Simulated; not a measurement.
**Polymorphs of V**

Method: DFT r2SCAN, scalar-relativistic, plane waves, PAW. Settings: cutoff 500 eV, Γ-centred meshes no coarser than 0.19 Å⁻¹ for metals and 0.3 Å⁻¹ for insulators (2π included), Gaussian smearing.

Temperature and zero-point effects are left out. Larger cells and other orderings weren't all tried, so the list isn't exhaustive. For metals, differences of a few meV/atom aren't resolved. The magnetic state reached may not be the lowest. Magnetic atoms first started from parallel or listed moments, and other orders weren't tried. A dash marks a run without spin. The functional can misorder magnetic and non-magnetic phases.

```
 #                 started from         space group  atoms  V (Å³/atom)  ΔE (meV/atom)  gap on mesh (eV)  net m per atom / largest site m (μB)
 1                database cell     Im-3m (No. 229)      1         13.3              0              0.00                           0.00 / 0.00
 2     beta-tungsten (A15) type     Pm-3n (No. 223)      8         13.5             43              0.00                                     -
 3            indium (bct) type    I4/mmm (No. 139)      1         13.4             78              0.00                                     -
 4                   omega type    P6/mmm (No. 191)      3         13.4            114              0.00                           0.00 / 0.00
 5           alpha-mercury type      R-3m (No. 166)      1         13.6            241              0.00                                     -
 6                    dhcp type  P6_3/mmc (No. 194)      4         13.7            243              0.00                                     -
 7                database cell     Fm-3m (No. 225)      1         13.7            243              0.00                           0.00 / 0.00
 8           samarium (9R) type      R-3m (No. 166)      3         13.6            254              0.00                                     -
 9  alpha-gallium type, changed       Fmmm (No. 69)      2         13.7            256              0.00                                     -
10                     hcp type  P6_3/mmc (No. 194)      2         13.6            271              0.00                                     -
11                beta-tin type  I4_1/amd (No. 141)      2         13.7            450              0.00                                     -
12        simple hexagonal type    P6/mmm (No. 191)      1         13.9            452              0.00                                     -
13            simple cubic type     Pm-3m (No. 221)      1         14.3            866              0.00                                     -
14       graphite type, changed  P6_3/mmc (No. 194)      4         15.5           1194              0.00                                     -
15    lonsdaleite type, changed    P6/mmm (No. 191)      2         18.2           1539              0.00                           1.15 / 0.93
16                 diamond type     Fd-3m (No. 227)      2         19.9           2185              0.00                           2.16 / 1.68
```

The lowest structure: Space group Im-3m (No. 229), cubic, a = 2.982 Å. V has 8 V at 2.58 Å and 6 V at 2.98 Å.

```
V
1.0
    -1.49120    1.49120    1.49120
     1.49120   -1.49120    1.49120
     1.49120    1.49120   -1.49120
V
1
Direct
  0.00000 0.00000 0.00000
```

The second: Space group Pm-3n (No. 223), cubic, a = 4.764 Å. V on Wyckoff site a (2 atoms of the primitive cell) is coordinated by 12 V at 2.66 Å; around V on Wyckoff site c (6 atoms of the primitive cell) lie 2 V at 2.38 Å, 4 V at 2.66 Å and 8 V at 2.92 Å.

Cost: 22 of the runs behind this (r2SCAN cell relaxation) took 13 s to 6.4 min of wall time each (median 75 s), on 1 to 4 threads (processor not recorded). The program was a development build.
